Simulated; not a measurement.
A series in volume per atom on Nb

Results calculated with an electronic-structure code, not measured. Periodic Kohn-Sham DFT of a crystal at fixed atoms; pressure and stress are positive in compression; the energy is the free energy less that of spherical unpolarised free atoms; site moments are those in the method's own spheres, positive along +z.

Cell of the first row (space group Fm-3m, No. 225):
```
Nb
1.0
      0.0000     2.0718     2.0718
      2.0718     0.0000     2.0718
      2.0718     2.0718     0.0000
Nb
1
Direct
  0.00000 0.00000 0.00000
```

Settings of every row: method all-electron PAW; functional PBE; relativity scalar; k mesh 13x13x13; filling fermi-dirac; smearing width 0.08 eV; nucleus gaussian.

Atom start moment: 0 on all atoms.

```
row  volume per atom (Å³)  pressure (GPa)
  1                17.786          10.026
  2                18.165               ?
  3                18.543           2.265
  4                18.733            0.54
  5                19.111          -2.677
  6                  19.3          -4.174
  7                19.679          -6.963
  8                20.057          -9.497
```

Question: what pressure should row 2 give?

Worked fit of pressure. Take u = (V_r/V)^(2/3) − 1 with V_r = 19.111 Å³ an atom, which is twice the finite (Eulerian) strain; such expansions in the strain, on which the Birch-Murnaghan equation of state is built, carry the rest volume and the bulk modulus. The shown rows have u = 0.04907, 0.02032, 0.01341, 0, -0.00654, -0.01934, -0.0317. Least squares give pressure = −2.676 + 232.292 × u + 541.2 × u² GPa; a straight line predicts inner rows, each left out in turn, worse (root mean square 0.31 against 0.0036 GPa). The rows lie off it by 0.000, -0.003, 0.004, -0.001, -0.002, 0.003, -0.001. The pressure vanishes at u = 0.0112, or V = 18.79 Å³ an atom, and there the bulk modulus at fixed shape and fractions is B = −V dP/dV = (2/3)(1 + u) dP/du = 165 GPa. The withheld row has u = 0.03442, so the fit gives −2.676 + 232.292 × (0.03442) + 541.2 × (0.03442)² = 5.961 GPa.

The calculation gave 5.967 GPa. The fit lies 0.006 GPa (0.031 % of the column's range) below it; its largest miss of a shown row is 0.004 GPa.

Time and hardware: 8 timed runs behind this took 2 to 2.1 s of wall time each (median 2 s), on one thread of Intel Xeon 6975P-C (Granite Rapids). Launch command: `dft run input.yaml --threads 1 --pin off --max-ram 3072MiB --backend cpu --events-out ev --progress --plain --runs-dir out`. The hosts were shared, so the times are rough. The program was a development build.
